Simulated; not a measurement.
The system is NbB2.

```
Nb B
1.0
     3.08600    0.00000    0.00000
    -1.54300    2.67255    0.00000
     0.00000    0.00000    3.30600
Nb B
1 2
Cartesian
  0.0000 0.0000 0.0000
  1.5430 0.8909 1.6530
  0.0000 1.7817 1.6530
```

| Quantity | Value |
| --- | --- |
| Program | unnamed code |
| Task | relaxation of cell and atoms |
| Functional | revPBE |
| Dispersion | D3(BJ) |
| Potentials or basis | built-in PAW |
| Cutoff | 420 eV (not typed: the program's choice for these potentials) |
| k mesh | 10 × 10 × 8 |
| Occupations | fermi-dirac, width 0.05 eV |
| Spin | no spin polarisation |

At the start: volume 9.09 Å³/atom.

Question: How do energy, volume and symmetry change on relaxing?

Answer: It ends after 5 steps and the volume is 8.89 Å³/atom (-2.2 %); space group P6/mmm (No. 191, to 0.05 Å).

Step by step:
```csv
step,energy change (eV),largest force (eV/Å),volume (Å³)
1,0.0000,0.0000,27.27
2,-0.0121,0.0000,26.58
3,-0.0128,0.0000,26.68
4,-0.0128,0.0000,26.68
5,-0.0122,0.0000,26.68
```

Final structure:
```
Nb B
1.0
     3.06798    0.00000    0.00000
    -1.53399    2.65695    0.00000
     0.00000    0.00000    3.27301
Nb B
1 2
Direct
  0.00000 0.00000 0.00000
  0.66667 0.33333 0.50000
  0.33333 0.66667 0.50000
```

Caveat: the plane-wave basis is chosen anew once the cell has moved, so the energies of steps on either side of that aren't comparable; the PAW data sets come from PBE, with cores solved anew for the run's functional, which leaves a small shift of forces and pressure.

The revPBE+D3(BJ) cell relaxation behind this (3 atoms in its input) took 1.4 s of wall time on 2 threads of AMD EPYC 9R45 (Zen 5), with a peak memory of 0.37 GiB. Command: `dft run input.yaml --threads 2 --pin off --max-ram 5632MiB --backend cpu --events-out ev --progress --plain --runs-dir out`. The host was shared, and the program was a development build.
